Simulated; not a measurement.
**TeRh: further runs on the relaxed cell**

The task here is to estimate one member of a computed series from the others.

Program: an electronic-structure code. Level of theory: DFT PBEsol, scalar-relativistic, plane waves, PAW. These are calculated values, not measurements.

1 further run of the same task is left out (set aside as unsound or not needed).

## The system as given

It takes space group P6_3/mmc (No. 194, hexagonal). The conventional cell has a = 4.007 Å, b = 4.007 Å, c = 5.604 Å, α = 90.00°, β = 90.00°, γ = 120.00°. Te (site symmetry -6m2) has 6 Rh at 2.70 Å in its first shell of neighbours. Around Rh (site symmetry -3m) lie 6 Te at 2.70 Å and 2 Rh at 2.80 Å.

Coordinates:

```
Te Rh
1.0
     4.00692    0.00000    0.00000
    -2.00346    3.47009    0.00000
     0.00000    0.00000    5.60367
Te Rh
2 2
Direct
  0.33333 0.66667 0.25000
  0.66667 0.33333 0.75000
  0.00000 0.00000 0.00000
  0.00000 0.00000 0.50000
```

This cell was relaxed beforehand with the same method: volume 19.48 Å³/atom, gap on the mesh none (metal).

The first run:

File input.yaml:

```yaml
crystal:
  lattice:
    - [4.0069196334, 0.0, 0.0]
    - [-2.0034598167, 3.4700941935, 0.0]
    - [0.0, 0.0, 5.6036651054]
  atoms:
    - { symbol: Te, position: [0.3333333333, 0.6666666667, 0.25] }
    - { symbol: Te, position: [0.6666666667, 0.3333333333, 0.75] }
    - { symbol: Rh, position: [0.0, 0.0, 0.0] }
    - { symbol: Rh, position: [0.0, 0.0, 0.5] }
basis:
  ecutwfc: 420
kpoints:
  mp_grid: { grid: [12, 12, 8] }
  band_path:
    path:
      - [[0.0, 0.0, 0.0], [0.5, 0.0, 0.0], [0.33333333, 0.33333333, 0.0], [0.0, 0.0, 0.0], [0.0, 0.0, 0.5], [0.5, 0.0, 0.5], [0.33333333, 0.33333333, 0.5], [0.0, 0.0, 0.5]]
      - [[0.5, 0.0, 0.5], [0.5, 0.0, 0.0]]
      - [[0.33333333, 0.33333333, 0.5], [0.33333333, 0.33333333, 0.0]]
    npoints: 14
hamiltonian:
  xc: pbesol
scf:
  occupations: { method: gaussian, width: 0.1 }
  n_extra_bands: 10
output:
  forces: true
  stress: true
  eigenvalues: true
  populations: true
  dos: { projected: true, de: 0.02, nscf_kmesh: { grid: [18, 18, 12] } }
  bader: true
  write_density: true
  write_potential: true
  elf: true
  volumetric_format: npy
```

Started as:

```
$ dft run input.yaml --threads 1 --pin off --max-ram 2560MiB --backend cpu --events-out ev --progress --plain --runs-dir out
```

Steps of the session up to this table: Bands, states and charges; The cell as listed, for comparison; Volume × 0.97; Volume × 1.03; Volume × 0.94; Volume × 1.06; Volume × 0.91; Volume × 1.10; The cell scaled to 0.88 of its volume.

One table of the session follows, with a row left open; its other results are not shown here.

It belongs to the step «Fit of the equation of state». 

| volume (Å³/atom) | energy above the lowest point (meV/atom) | pressure (GPa) |
| --- | --- | --- |
| 17.141 | 163.7 | 25.56 |
| 17.726 | 86.0 | 17.34 |
| 18.310 | 35.8 | 10.50 |
| 18.895 | 8.4 | 4.78 |
| 19.479 | 0.0 | 0.03 |
| 20.063 | 7.5 | -3.94 |
| 20.648 | ? | ? |
| 21.427 | 72.6 | -10.79 |

Estimate the missing values for volume (Å³/atom) = 20.648.

Worked estimate for «energy above the lowest point (meV/atom)». A straight line through the neighbours (20.063, 7.5) and (21.427, 72.6) gives 7.5 + (72.6 − 7.5) × (20.648 − 20.063) / (21.427 − 20.063) = 35.4; a parabola fitted to 3 rows on both sides gives 27.3.

**Answer.** energy above the lowest point (meV/atom): 28.2; pressure (GPa): -7.25. In «energy above the lowest point (meV/atom)» the line misses by +7.2 and the parabola by -0.9.

Wall times with 4 atoms in the input, where recorded: PBEsol fixed-volume relaxation (7 runs), 31 to 49 s each; PBEsol single point (2 runs), 16 to 81 s each; PBEsol cell relaxation, 80 s. They ran on one thread of Arm Neoverse V1 or Arm Neoverse V2. The times give a sense of scale, and aren't a controlled comparison. The hosts were shared with other jobs. The program was a development build.
